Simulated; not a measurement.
All numbers below come from an electronic-structure code, DFT PBE, scalar-relativistic, plane waves, PAW, and for the lanthanide a 4f-in-core norm-conserving potential. Cutoff 630 eV, Γ-centred meshes of about 0.25 Å⁻¹ or finer for metals and 0.3 Å⁻¹ for insulators (2π included), Gaussian smearing. No spin polarisation. Cell and atoms relax within the symmetry of the start, first on a coarse mesh.

One candidate of a structure search for DyCu was a random cell (P-3m1), with a guessed size:

```cif
data_structure
_symmetry_space_group_name_H-M 'P-3m1'
_symmetry_Int_Tables_number 164
_cell_length_a 4.5445
_cell_length_b 4.5445
_cell_length_c 4.8905
_cell_angle_alpha 90.000
_cell_angle_beta 90.000
_cell_angle_gamma 120.000
_cell_volume 87.47
loop_
_atom_site_label
_atom_site_type_symbol
_atom_site_symmetry_multiplicity
_atom_site_Wyckoff_symbol
_atom_site_fract_x
_atom_site_fract_y
_atom_site_fract_z
_atom_site_occupancy
Dy1 Dy 2 d 0.33333 0.66667 0.36695 1
Cu1 Cu 1 b 0.00000 0.00000 0.50000 1
Cu2 Cu 1 a 0.00000 0.00000 0.00000 1
```

**Question.** Where does the relaxation end?

**Answer.** It goes from P-3m1 at 21.9 Å³/atom to P6_3/mmc at 22.5 Å³/atom. Conventional cell: a = 4.693 Å, c = 4.722 Å. Dy has 6 Cu at 2.96 Å and 6 Dy at 3.59 Å; Cu is surrounded by 2 Cu at 2.36 Å and 6 Dy at 2.96 Å.

```cif
data_structure
_symmetry_space_group_name_H-M 'P6_3/mmc'
_symmetry_Int_Tables_number 194
_cell_length_a 4.6935
_cell_length_b 4.6935
_cell_length_c 4.7217
_cell_angle_alpha 90.000
_cell_angle_beta 90.000
_cell_angle_gamma 120.000
_cell_volume 90.08
loop_
_atom_site_label
_atom_site_type_symbol
_atom_site_symmetry_multiplicity
_atom_site_Wyckoff_symbol
_atom_site_fract_x
_atom_site_fract_y
_atom_site_fract_z
_atom_site_occupancy
Dy1 Dy 2 c 0.33333 0.66667 0.25000 1
Cu1 Cu 2 a 0.00000 0.00000 0.50000 1
```

**Question.** How far does this end lie above the lowest DyCu cell of the search, and what is that cell?

**Answer.** It lies 175 meV/atom above the lowest cell, into which a cell as deposited in COD also relaxes. That cell is of the caesium chloride type. Space group Pm-3m (No. 221), cubic, a = 3.462 Å. Dy is surrounded by 8 Cu at 3.00 Å and 6 Dy at 3.46 Å; Cu has 8 Dy at 3.00 Å and 6 Cu at 3.46 Å. Counting all near atoms (those within 1.25 times the shortest distance at each site; a plus sign parts nearer from farther groups), the guess's end has Dy 6+6, Cu 2 and the lowest cell has Dy 8+6, Cu 8+6. The lowest cell has 20.8 Å³/atom and no gap on its mesh; the guess's end has none either.

The guess's end is held by its symmetry and can be a saddle point. Forms with larger cells weren't tried and may lie lower. Some structure types and database cells were kept out of the candidates from the start, so a known form may be missing.

The lanthanide is trivalent by construction, without f bands, f moments or other valences.

Timing: 5 of the runs behind this (PBE cell relaxation; inputs of 2 to 4 atoms) needed 36 s to 2.1 min of wall time each (median 38 s), on one thread of Arm Neoverse V2. Launch command: `dft run input.yaml --threads 1 --pin off --max-ram 2816MiB --backend cpu --events-out ev --progress --plain --runs-dir out`. The hosts were shared, and the program was a development build.
